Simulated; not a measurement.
Runs of the program on InSe. Symmetry: C2/m, No. 12, monoclinic system. Conventional cell: a = 11.653 Å, b = 4.109 Å, c = 5.073 Å, α = 90.00°, β = 109.86°, γ = 90.00°. In (site symmetry m) has 3 Se at 2.68 to 2.69 Å and 1 In at 2.80 Å as nearest neighbours. Se (site symmetry m) is surrounded by 3 In at 2.68 to 2.69 Å. The cell comes from a database or a generator and needn't be the stable form of this composition.

```tsv
task	level	potentials or basis	k mesh	cutoff (eV)	smearing	basis error allowed	gap on the mesh (eV)	V0 of scaled cells (Å³/atom)	B0 (GPa)	largest force (eV/Å)
equation of state	r2SCAN	all-electron LAPW, scalar-relativistic	7 × 7 × 6	-	fermi-dirac 0.05 eV	0.002 eV/atom	-	28.50	54	-
dielectric tensor	PBEsol	all-electron PAW datasets made for the crystal	7 × 7 × 6	270	fixed	-	1.08	-	-	-
single point	PBEsol	all-electron LAPW, scalar-relativistic	4 × 4 × 4	240	fermi-dirac 0.03 eV	0.002 eV/atom	1.12	-	-	(a)
phonons	PBEsol	all-electron LAPW, scalar-relativistic	7 × 7 × 6	260	fermi-dirac 0.05 eV	0.002 eV/atom	1.08	-	-	0.07
equation of state	LDA	all-electron LAPW, scalar-relativistic	7 × 7 × 6	-	fermi-dirac 0.05 eV	0.002 eV/atom	-	(b)	58	-
```

Alike in all rows: no spin polarisation; cell as given.

Fill in the values left out.

(a) 0.08; (b) 27.05.

Caveats: spin-orbit coupling is left out, which moves the levels of the heavy elements (some runs); the cell was scaled at fixed shape and fractional positions, which overstates the stiffness of a crystal with free parameters, most of all of layers and chains (some runs); an odd mesh through Γ misses points on the zone boundary, where band edges often lie (some runs).

A k mesh can miss the band edges, and the runs leave out spin-orbit coupling on In, Se.

Not every run made on this cell is shown here.

Cost: 5 timed runs behind this took 12 s to 13 min of wall time each (median 4.6 min), on 2 threads of Arm Neoverse V2 or Intel Xeon Platinum 8488C (Sapphire Rapids). Among them: PBEsol single point (4 atoms), 12 s; LDA equation of state (4 atoms), 4 min; r2SCAN equation of state (4 atoms), 4.6 min; PBEsol phonon run, 13 min. Each time covers all that its run computed. The hosts were shared with other jobs. The program was a development build.
